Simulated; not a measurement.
An 8-atom cell of CsAgCl2 started from a crystallographic database at its r2SCAN geometry, run in a plane-wave code at 2 levels of theory. No magnetic order and no zero-point or thermal motion.

The PBE+SOC input:
```yaml
crystal:
  lattice:
    - [2.208347637, -9.6415720805, 0.0]
    - [2.208347637, 9.6415720805, 0.0]
    - [0.0, 0.0, 5.64957712]
  atoms:
    - { symbol: Cs, position: [0.4157734344, 0.5842265656, 0.25] }
    - { symbol: Cs, position: [0.5842265656, 0.4157734344, 0.75] }
    - { symbol: Ag, position: [0.2006193568, 0.7993806432, 0.25] }
    - { symbol: Ag, position: [0.7993806432, 0.2006193568, 0.75] }
    - { symbol: Cl, position: [0.7751095693, 0.2248904307, 0.25] }
    - { symbol: Cl, position: [0.2248904307, 0.7751095693, 0.75] }
    - { symbol: Cl, position: [0.0691795877, 0.9308204123, 0.25] }
    - { symbol: Cl, position: [0.9308204123, 0.0691795877, 0.75] }
kpoints:
  mp_grid: { grid: [6, 6, 4] }
  band_path:
    path:
      - [0.0, 0.0, 0.0]
      - [-0.5, 0.5, 0.0]
      - [-0.2631153289, 0.7368846711, 0.0]
      - [0.2631153289, 0.2631153289, 0.0]
      - [0.0, 0.0, 0.5]
      - [0.2631153289, 0.2631153289, 0.5]
      - [-0.2631153289, 0.7368846711, 0.5]
      - [-0.5, 0.5, 0.5]
      - [0.0, 0.5, 0.0]
      - [0.229167, 0.239583, -0.5]
    npoints: 1
hamiltonian:
  xc: pbe
scf:
  occupations: { method: fixed }
  n_extra_bands: 12
magnetization:
  noncollinear: true
  spin_orbit: true
output:
  forces: true
  stress: true
  eigenvalues: true
```

Main results, then, where recorded, the levels near the gap in eV from the Fermi energy (columns number the bands from 0), one row a point of the path (Γ, Y, C₀, Σ₀, Z, A₀, E₀, T, S, (0.229, 0.240, -1/2)):
```
Crystal: 8 atoms, lattice volume = 240.581 Å³
Symmetry: 8 space group operations + 8 with time reversal
Magnetic group: BNS 63.458 (UNI 556)
```
```
Basis set: ecut = 420 eV, 4701 PW (Γ), FFT grids on a1+a2, a2, a3
k-points: 39 of 144
SCF converged after 10 iterations
Free energy (F): -30863.665327 eV
Fermi energy:    4.992185 eV
--- Forces (eV/Å), atoms counted from 1 ---
  atom   1  Cs      0.00000      0.00473      0.00000
  atom   2  Cs      0.00000    -0.00473      0.00000
  atom   3  Ag      0.00000      0.03478      0.00000
  atom   4  Ag      0.00000    -0.03478      0.00000
  atom   5  Cl      0.00000    -0.01126      0.00000
  atom   6  Cl      0.00000      0.01126      0.00000
  atom   7  Cl      0.00000      0.00962      0.00000
  atom   8  Cl      0.00000    -0.00962      0.00000
--- Stress (GPa, compression-positive) ---
        0.915148       0.000000       0.000000
        0.000000       0.920875       0.000000
        0.000000       0.000000       1.047483
  P = ⅓ Tr σ = 0.9612 GPa (9.612 kbar)
```

With PBE+SOC the valence top lies at k = (0.229, 0.240, -1/2) and the conduction bottom at Γ, 2.29 eV higher; the smallest vertical gap, at Γ, is 2.63 eV.

PBE0. Against the first input these blocks differ (the band path and keys that only write files left aside):
```yaml
kpoints:
  mp_grid: { grid: [4, 4, 4] }
hamiltonian:
  xc: pbe0
scf:
  occupations: { method: fixed }
  n_extra_bands: 6
```
(magnetization left out)

```
Basis set: ecut = 420 eV, 4701 PW (Γ), FFT grids on a1+a2, a2, a3
k-points: 21 of 64
Exchange kernel: α = 0.2500, full range, Wigner–Seitz truncation, v(0) = 20152.4178 eV·Å³, q-mesh 4×4×4
hybrid outer 1: dexx = +3.443e-2 eV, tail = 5.94e-5 eV
hybrid outer 2: dexx = +1.647e-6 eV, tail = 5.18e-8 eV, Δε = 1.37e-3 eV, ΔF = 2.60e-3 eV/Å
hybrid SCF converged: 2 outer / 10 inner (+2 warm-up)
Free energy (F): -30867.869361 eV
Fermi energy:    3.573114 eV
--- Forces (eV/Å), atoms counted from 1 ---
  atom   1  Cs      0.00000    -0.01398      0.00000
  atom   2  Cs      0.00000      0.01398      0.00000
  atom   3  Ag      0.00000      0.01602      0.00000
  atom   4  Ag      0.00000    -0.01602      0.00000
  atom   5  Cl      0.00000    -0.02786      0.00000
  atom   6  Cl      0.00000      0.02786      0.00000
  atom   7  Cl      0.00000      0.00896      0.00000
  atom   8  Cl      0.00000    -0.00896      0.00000
--- Stress (GPa, compression-positive) ---
        0.555403       0.000000       0.000000
        0.000000       0.625556       0.000000
        0.000000       0.000000       0.711381
  P = ⅓ Tr σ = 0.6308 GPa (6.308 kbar)
```
```tsv
band_39	band_40	band_41	band_42	band_43	band_44
-0.709	-0.478	-0.411	4.490	5.855	6.771
-0.788	-0.718	-0.433	5.029	5.988	6.487
-1.246	-1.112	-1.025	6.727	6.890	7.903
-1.246	-1.112	-1.025	6.727	6.890	7.903
-0.526	-0.469	-0.469	6.346	6.346	7.198
-1.286	-0.006	-0.006	6.744	6.744	7.155
-1.286	-0.006	-0.006	6.744	6.744	7.155
-0.566	-0.458	-0.458	6.611	6.611	7.461
-1.253	-1.147	-1.003	6.826	6.883	7.910
-1.269	0.003	0.003	6.839	6.839	7.163
```

The PBE0 gap is indirect, 4.49 eV (k = (0.229, 0.240, -1/2) to Γ), below the direct gap of 4.90 eV at Γ. The mean pressure at these positions is +0.6 GPa, compression counted positive. The stress of a hybrid is loosely converged here.

The hybrids run on coarser meshes, which limits their stresses and small splittings of levels.

Totals of different functionals, or with and without spin-orbit coupling, can't be compared.

Only the levels marked +SOC include spin-orbit coupling.

The meshes of the hybrids are coarse, so their gaps aren't converged to the digits shown.

Run times: 5 timed runs behind this (inputs of 8 atoms) took 21 s to 1.9 min of wall time each (median 54 s), on 2 threads of AMD EPYC 7R13 (Zen 3), plus one NVIDIA H100 GPU for 2 of the runs. For example: PBE band structure, 21 s on 2 threads; PBE relaxation, 54 s on 2 threads; PBE0 single point, 1.8 min on one NVIDIA H100 GPU, with 2 threads; r2SCAN relaxation, 1.9 min on 2 threads. Launch command of the longest: `dft run input.yaml --threads 2 --pin off --max-ram 18432MiB --backend cpu --events-out ev --progress --plain --runs-dir out`. Each time covers all that its run computed. The hosts were shared with other jobs. The program was a development build.
